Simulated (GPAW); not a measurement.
A run of GPAW 26.7.0:

run.py

```python
from ase import Atoms
from ase.dft.bandgap import bandgap
from ase.io import write
from ase.units import GPa
from gpaw import GPAW, PW, setup_paths

setup_paths.insert(0, '.')

atoms = Atoms(['Ru', 'Ru', 'Ru', 'Ru', 'As', 'As', 'As', 'As'],
              cell=[[5.7315034, 0.0, 0.0],
                    [0.0, 3.34277818, 0.0],
                    [0.0, 0.0, 6.36869092]],
              scaled_positions=[[0.00542911, 0.75, 0.20446356],
                                [0.99457089, 0.25, 0.79553644],
                                [0.50542911, 0.75, 0.29553644],
                                [0.49457089, 0.25, 0.70446356],
                                [0.80377985, 0.75, 0.56990481],
                                [0.19622015, 0.25, 0.43009519],
                                [0.30377985, 0.75, 0.93009519],
                                [0.69622015, 0.25, 0.06990481]],
              pbc=True)

calc = GPAW(mode=PW(600),
            xc='PBEsol',
            kpts={'size': (3, 5, 3), 'gamma': True},
            occupations={'name': 'fermi-dirac', 'width': 0.05},
            nbands=71,
            convergence={'density': 1e-05, 'energy': 1e-05},
            maxiter=150,
            txt='gpaw.txt')
atoms.calc = calc
energy = atoms.get_potential_energy()
forces = atoms.get_forces()
stress = atoms.get_stress()
calc.write('gs.gpw')
write('result.traj', atoms)
print(f'Energy: {energy:.6f} eV')
print('Forces (eV/A):')
print(forces.round(4))
print('Stress (GPa):', (stress / GPa).round(3))
print('Fermi level:', round(calc.get_fermi_level(), 4), 'eV')
print(f'Gap: {bandgap(calc)[0]:.4f} eV, direct: {bandgap(calc, direct=True)[0]:.4f} eV')

path = atoms.cell.bandpath('GXSYGZURTZ,YT,UX,SR', npoints=100, eps=1e-4)
bs_calc = calc.fixed_density(kpts=path, symmetry='off', nbands=101,
                             convergence={'bands': 'CBM+6.0', 'eigenstates': 1e-6}, txt='bands.txt')
bs = bs_calc.band_structure()
bs.write('bs.json')
print(f'Gap on the path: {bandgap(bs_calc)[0]:.4f} eV')
```

Potentials or basis: PAW data sets generated in the run's folder for this functional, pw.

Launch:

```sh
$ gpaw-setup -f PBEsol As Ru
$ OMP_NUM_THREADS=1 python run.py
```

Hardware: 1 thread of Arm Neoverse V1, with other jobs on the host.

Question: Estimate the wall time of this run.

Answer: Run time: 11 min on 1 thread of Arm Neoverse V1, on a shared host, peak memory 1.1 GiB. Counts: scf iterations 17, plane waves 4087, bands 71, k points 23.
